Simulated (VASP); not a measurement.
A run of VASP 6.6.1 is set up as follows.

INCAR

```
SYSTEM = TePtSe
PREC = Accurate ; ENCUT = 520
EDIFF = 1E-7 ; ISMEAR = 0
SIGMA = 0.05 ; LREAL = .False.
LASPH = .True. ; NELM = 80
ALGO = Fast ; ISIF = 2
LWAVE = .False. ; LCHARG = .True.
ISPIN = 2 ; MAGMOM = 0.5 0 0
LORBIT = 11 ; LMAXMIX = 4
LDAU = .True. ; LDAUTYPE = 2
LDAUL = 2 -1 -1 ; LDAUU = 7 0 0
LDAUJ = 0 0 0 ; LDAUPRINT = 1
GGA = PS ; LELF = .True.
LVHAR = .True. ; NBANDS = 22
```

KPOINTS

```
Automatic mesh
0
Gamma
  6 6 4
  0 0 0
```

POSCAR

```
TePtSe
1.0
    3.9076679000      0.0000000000      0.0000000000
   -1.9538339500      3.3841396700      0.0000000000
    0.0000000000      0.0000000000      5.3424151500
Pt Se Te
1 1 1
Direct
    0.3333333333      0.6666666667      0.9924856600
    0.6666666667      0.3333333333      0.7548986700
    0.0000000000      0.0000000000      0.2526146700
```

Potentials or basis: VASP PAW PBE potentials, release 64 (Pt, Se, Te).

The run is started by

```console
$ cat potpaw_PBE.64/Pt/POTCAR potpaw_PBE.64/Se/POTCAR potpaw_PBE.64/Te/POTCAR > POTCAR
$ mpirun -np 1 vasp_std > vasp.out
```

Task: Estimate the band gap on the k mesh.

Result: None (metal or under the smearing width).

Task: What does it give for the net moment?

Result: 0.00 μB per cell.

Task: What does it give for the pressure?

Result: -6.4 GPa.

Stress tensor (GPa, compression positive):
```
-6.40  0.00  0.00
 0.00 -6.40  0.00
 0.00  0.00 -6.28
```

Caveat: the PAW data sets were made with another functional, which shifts forces and pressure a little. Spin-orbit coupling is left out, which matters for the levels of Pt, Te.

Time and hardware: the PBEsol+U single point behind this (3 atoms in its input) took 57 s (wall time) on one MPI rank of AMD EPYC 9R45 (Zen 5). The host was shared, so the time is rough.
